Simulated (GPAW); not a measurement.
Runs of GPAW 26.7.0 on TiSe2. Symmetry: P-3m1, No. 164, trigonal system. Conventional cell: a = 3.536 Å, b = 3.536 Å, c = 6.004 Å, α = 90.00°, β = 90.00°, γ = 120.00°. Around Se (site symmetry 3m) lie 3 Ti at 2.55 Å. Ti (site symmetry -3m) has 6 Se at 2.55 Å as nearest neighbours. 

```csv
task,level,potentials or basis,cell,k mesh,cutoff (eV),maxiter,optimizer,fmax,max steps,data set,mesh quality,gap on the mesh (eV),pressure (GPa),relaxed volume (Å³/atom),largest force (eV/Å)
relaxation of cell and atoms,WC,"PAW data sets generated in the run's folder for this functional, pw",relaxed,6 × 6 × 3,600,150,FIRE,0.01 eV/Å,60,-,not flagged,none,0.0,20.67,-
single point,PBE0,"GPAW PAW data sets (gpaw-data 1.2.1), pw",as given,4 × 4 × 2,450,60,-,-,-,-,coarse,none,-,-,(a)
single point,HSE06,"GPAW PAW data sets (gpaw-data 1.2.1), pw",as given,4 × 4 × 2,450,60,-,-,-,-,coarse,none,-,-,0.17
relaxation of cell and atoms,RPBE+D3,"the program's PAW data sets (release 1.2.1) made for this functional, pw",relaxed,6 × 6 × 3,600,150,LBFGS,0.05 eV/Å,40,-,not flagged,none,0.2,21.91,0.03
```

Alike in all rows: no spin polarisation; smearing fermi-dirac 0.05 eV.

Problem. Fill in the values left out.

Solution. (a) 0.23.

Caveats: some runs use coarse meshes; this functional lacks dispersion, which binds the layers, so the pressure and a relaxed spacing across them are unreliable (some runs); the real-space grid changes only in steps as the cell moves (some runs); exact exchange converges slowly with the k mesh, and this mesh is small (some runs); the PAW data sets were made with another functional, which shifts forces and pressure a little (some runs).

A k mesh can miss the band edges, and the runs leave out spin-orbit coupling on Se.

A gap of «none» marks a metal or a gap under the smearing width.

Runs at the PBE level aren't shown here.

Wall time of the runs with 3 atoms in the input: RPBE+D3 cell relaxation, 17 s; WC cell relaxation, 2.8 min; PBE0 single point, 22 min; HSE06 single point, 27 min. They ran on one thread of AMD EPYC 9R45 (Zen 5). This isn't a like-for-like benchmark. The hosts were shared, so the times are rough.
